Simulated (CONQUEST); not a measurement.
Input of a CONQUEST 1.3 run:

Contents of Conquest_input:

```
IO.Title SiO2
IO.Coordinates coords.dat
IO.FractionalAtomicCoords T
IO.Iprint 2
IO.Iprint_init 1
General.NumberOfSpecies 2
General.PseudopotentialType hamann
AtomMove.TypeOfRun static
AtomMove.FullStress T
Grid.GridCutoff 150
DM.SolutionMethod ordern
DM.L_range 18
DM.LVariations 60
minE.LTolerance 1e-6
minE.SCTolerance 1e-5
SC.MaxIters 30
IO.AtomChargeOutput T
%block ChemicalSpeciesLabel
1 28.090 Si
2 16.000 O
%endblock
```

File coords.dat:

```
    9.4146155529     0.0000000000     0.0000000000
    0.0000000000     9.4146155529     0.0000000000
    0.0000000000     0.0000000000    13.1581630058
12
  0.2004720000   0.8004190000   0.2527610000 1 T T T
  0.7055740000   0.6939490000   0.4987940000 1 T T T
  0.8013960000   0.2116870000   0.7520340000 1 T T T
  0.2912250000   0.2988170000   0.0017400000 1 T T T
  0.2357390000   0.0989780000   0.1741370000 2 T T T
  0.6128330000   0.2689880000   0.9368020000 2 T T T
  0.7596380000   0.9046190000   0.6836820000 2 T T T
  0.3952230000   0.7354510000   0.4275440000 2 T T T
  0.2614360000   0.6039350000   0.0752320000 2 T T T
  0.8998430000   0.7634750000   0.3219930000 2 T T T
  0.7331660000   0.3935460000   0.5815740000 2 T T T
  0.1134980000   0.2435870000   0.8220000000 2 T T T
```

Potentials or basis: PseudoDojo NC PBE, SZ, linear scaling with L range 18 bohr, grid cutoff 150 Ha.

The run is started by

```sh
$ OMP_NUM_THREADS=1 Conquest
```

Problem. What does it give for the Mulliken charges?

Solution. Si +1.77, +1.71, +1.75; O -0.89, -0.85, -0.84, -0.87, -0.88, -0.90 e.

Problem. Estimate the largest force.

Solution. 4.678 eV/Å.

Problem. Estimate the pressure.

Solution. 28.6 GPa.

Forces in eV/Å, atoms in the order of the input:
```
Si   0.521  0.176 -1.046
Si  -1.218  1.760  1.736
Si   1.122 -2.991  3.226
Si   3.804  1.208  0.551
O   -0.339  0.770  1.730
O   -0.395  0.292  1.607
O   -0.080 -2.655 -0.663
O    0.642 -0.474  2.047
O    0.014  0.545 -1.156
O   -1.959 -0.166 -0.515
O   -0.734  1.989 -4.170
O   -1.292 -0.486 -3.311
```

Caveat: the atomic basis is small; the density matrix is cut off at a finite range, which raises the energy and shifts forces and pressure; the cell was measured hot, at 340 K; the basis of atomic orbitals isn't converged, which shifts pressures, moduli and gaps.

Time and hardware: the PBE single point behind this took 4.2 min of wall time on one thread of Intel Xeon 6975P-C (Granite Rapids). The host was shared with other jobs, which can slow a run.
